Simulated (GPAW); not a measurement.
Runs of GPAW 26.7.0 on SnTe. It takes space group Fm-3m (No. 225, cubic). Conventional cell: a = 6.302 Å, b = 6.302 Å, c = 6.302 Å, α = 90.00°, β = 90.00°, γ = 90.00°. Te (site symmetry m-3m) is surrounded by 6 Sn at 3.15 Å. Sn (site symmetry m-3m) is surrounded by 6 Te at 3.15 Å. 

```tsv
task	level	potentials or basis	spin	cell	k mesh	cutoff (eV)	smearing	maxiter	optimizer	fmax	max steps	convergence	mesh quality	pressure (GPa)	relaxed volume (Å³/atom)
relaxation of cell and atoms	PBEsol+D3	PAW data sets generated in the run's folder for this functional, pw	off	relaxed	7 × 7 × 7	600	fermi-dirac 0.05 eV	150	BFGS	0.02 eV/Å	60	density=1e-05 forces=0.0001	not flagged	0.1	30.24
single point	LDA	the program's PAW data sets (release 1.2.1) made for this functional, pw	off	as given	6 × 6 × 6	450	fermi-dirac 0.05 eV	120	-	-	-	default	not flagged	-2.6	-
band structure	PBEsol	PAW data sets generated in the run's folder for this functional, pw	SOC, no magnetisation	as given	7 × 7 × 7	600	fermi-dirac 0.05 eV	150	-	-	-	-	not flagged	-0.7	-
band structure	PBEsol	PAW data sets generated in the run's folder for this functional, pw	off	as given	7 × 7 × 7	600	fermi-dirac 0.05 eV	150	-	-	-	-	not flagged	-0.7	-
relaxation of cell and atoms	PBEsol+D3(BJ)	PAW data sets generated in the run's folder for this functional, pw	off	relaxed	7 × 7 × 7	600	fermi-dirac 0.05 eV	150	BFGS	0.02 eV/Å	60	density=1e-05 forces=0.0001	not flagged	0.0	(b)
relaxation of cell and atoms	PBEsol+D4	PAW data sets generated in the run's folder for this functional, pw	off	relaxed	7 × 7 × 7	600	fermi-dirac 0.05 eV	150	BFGS	0.02 eV/Å	60	density=1e-05 forces=0.0001	not flagged	0.1	29.98
relaxation of cell and atoms	PBEsol+D3(BJ)+ATM	PAW data sets generated in the run's folder for this functional, pw	off	relaxed	7 × 7 × 7	600	fermi-dirac 0.05 eV	150	BFGS	0.02 eV/Å	60	density=1e-05 forces=0.0001	not flagged	0.0	(a)
relaxation of cell and atoms	PBEsol	PAW data sets generated in the run's folder for this functional, pw	off	relaxed	7 × 7 × 7	600	fermi-dirac 0.05 eV	150	BFGS	0.02 eV/Å	60	density=1e-05 forces=0.0001	not flagged	0.0	30.83
```

Q: Fill in the values left out.

A: (a) 29.66; (b) 29.55.

Caveats: the real-space grid changes only in steps as the cell moves (some runs); the cutoff is short for stress and forces, so pressures can be off by a GPa or more (some runs); spin-orbit coupling was added after a scalar SCF, so levels and gaps hold it while energy, forces, pressure and moments don't (some runs).

Time and hardware: 8 timed runs behind this (inputs of 2 atoms) took 7.5 s to 2.2 min of wall time each (median 79 s), on one thread of Arm Neoverse V2 or Intel Xeon Platinum 8375C (Ice Lake). For example: LDA single point, 7.5 s; PBEsol band structure (2 runs), 65 to 66 s each; PBEsol+D3 cell relaxation, 73 s; PBEsol cell relaxation, 86 s; PBEsol+D3(BJ) cell relaxation, 89 s; PBEsol+D4 cell relaxation, 2.2 min. This isn't a like-for-like benchmark. The hosts were shared, so the times are rough.
